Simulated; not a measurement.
Sn2Pt:

```
CELL_PARAMETERS angstrom
0.00000 3.21250 3.21250
3.21250 0.00000 3.21250
3.21250 3.21250 0.00000
ATOMIC_POSITIONS crystal
Pt 0.00000 0.00000 0.00000
Sn 0.75000 0.75000 0.75000
Sn 0.25000 0.25000 0.25000
```

```yaml
Program: an electronic-structure code
Task: single point
Functional: PBE
Potentials_or_basis: all-electron LAPW, scalar-relativistic
Cutoff: 265 eV (chosen from the basis error)
Basis_error_allowed: 0.001 eV/atom
k_mesh: 7 × 7 × 7
Occupations: fermi-dirac, width 0.05 eV
Spin: no spin polarisation
```

On this cell: pressure 6.5 GPa; largest force zero by symmetry; band gap on the k mesh none (metal or under the smearing width).

The same run follows on a disturbed copy (atoms moved at random, drawn with an rms of 0.05 Å):

```
Pt Sn
1.0
     0.00000    3.21250    3.21250
     3.21250    0.00000    3.21250
     3.21250    3.21250    0.00000
Pt Sn
1 2
Cartesian
  -0.0325 -0.0126 0.0057
  4.8271 4.8358 4.7942
  1.6101 1.6344 1.5697
```

Problem. What changes?

Solution. The energy (extrapolated to zero smearing) moves by +5.7 meV/atom; pressure 6.7 GPa; largest force 0.513 eV/Å; band gap on the k mesh none (metal or under the smearing width).

Forces in eV/Å, atoms in the order of the input:
```
Pt   0.316  0.282 -0.290
Sn  -0.161 -0.067  0.068
Sn  -0.154 -0.214  0.222
```

Stress tensor (GPa, compression positive):
```
 6.65  0.34 -0.32
 0.34  6.66 -0.03
-0.32 -0.03  6.66
```

Of two timed runs behind this (PBE single point; inputs of 3 atoms), the shorter needed 11 s of wall time and the longer 2.8 min, on 2 threads of Arm Neoverse V1. Launch command: `dft run input.yaml --threads 2 --pin off --max-ram 6144MiB --backend cpu --events-out ev --progress --plain --runs-dir out`. The hosts were shared with other jobs. The program was a development build.
